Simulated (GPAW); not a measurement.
Runs of GPAW 26.7.0 on PbO (Litharge). Symmetry: P4/nmm, No. 129, tetragonal system. The conventional cell has a = 3.990 Å, b = 3.990 Å, c = 5.010 Å, α = 90.00°, β = 90.00°, γ = 90.00°. Pb (site symmetry 4mm) has 4 O at 2.33 Å as nearest neighbours. Around O (site symmetry -4m2) lie 4 Pb at 2.33 Å. 

| task | level | potentials or basis | cell | k mesh | cutoff (eV) | smearing | maxiter | convergence | response ecut | response k mesh | response bands | gap on the mesh (eV) | pressure (GPa) | largest force (eV/Å) |
| --- | --- | --- | --- | --- | --- | --- | --- | --- | --- | --- | --- | --- | --- | --- |
| single point | PBE | GPAW PAW data sets (gpaw-data 1.2.1), pw | P4/nmm, 19.94 Å³/atom | 5 × 5 × 4 | 650 | fermi-dirac 0.05 eV | 120 | default | - | - | - | (a) | (c) | 0.08 |
| dielectric tensor | PBE | GPAW PAW data sets (gpaw-data 1.2.1), pw | P4/nmm, 18.74 Å³/atom | 5 × 5 × 4 | 650 | fermi-dirac 0.001 eV | 150 | - | 80 eV | 6 × 6 × 5 | 60 | 1.49 | - | - |
| relaxation of cell and atoms | LDA | the program's PAW data sets (release 1.2.1) made for this functional, pw | relaxed to 2 GPa | 4 × 4 × 4 | 800 | fermi-dirac 0.05 eV | 150 | density=1e-05 forces=0.0001 | - | - | - | 0.81 | 2.0 | 0.01 |
| relaxation of cell and atoms | LDA | the program's PAW data sets (release 1.2.1) made for this functional, pw | relaxed to 5 GPa | 4 × 4 × 4 | 800 | fermi-dirac 0.05 eV | 150 | density=1e-05 forces=0.0001 | - | - | - | 0.69 | 5.0 | - |
| single point | LDA | the program's PAW data sets (release 1.2.1) made for this functional, pw | P4/nmm, 19.94 Å³/atom | 7 × 7 × 6 | 800 | gaussian 0.05 eV | 150 | - | - | - | - | 1.36 | -4.3 | (b) |

Alike in all rows: no spin polarisation.

**Question.** Estimate the missing entries.

**Answer.** (a) 1.59; (b) 0.67; (c) 1.2.

Caveats: spin-orbit coupling is left out, which as a rule narrows the gap of such compounds by several tenths of an eV; an odd mesh through Γ misses points on the zone boundary, where band edges often lie (some runs); the real-space grid changes only in steps as the cell moves (some runs); the cutoff is short for stress and forces, so pressures can be off by a GPa or more (some runs); the long-wavelength limit can be off by a per cent or two (some runs); the volume moved by over 15 % at a fixed basis, so the end points are rough (some runs).

A k mesh can miss the band edges, and the runs leave out spin-orbit coupling on Pb.

Run times: 5 timed runs behind this (inputs of 4 atoms) took 85 s to 7.8 min of wall time each (median 5.8 min), on one thread of various Arm Neoverse and Intel Xeon processors. Among them: PBE single point, 85 s; LDA single point, 1.9 min; LDA cell relaxation (2 runs), 7.5 to 7.8 min each. Each time covers all that its run computed. The hosts were shared with other jobs, which can slow a run.
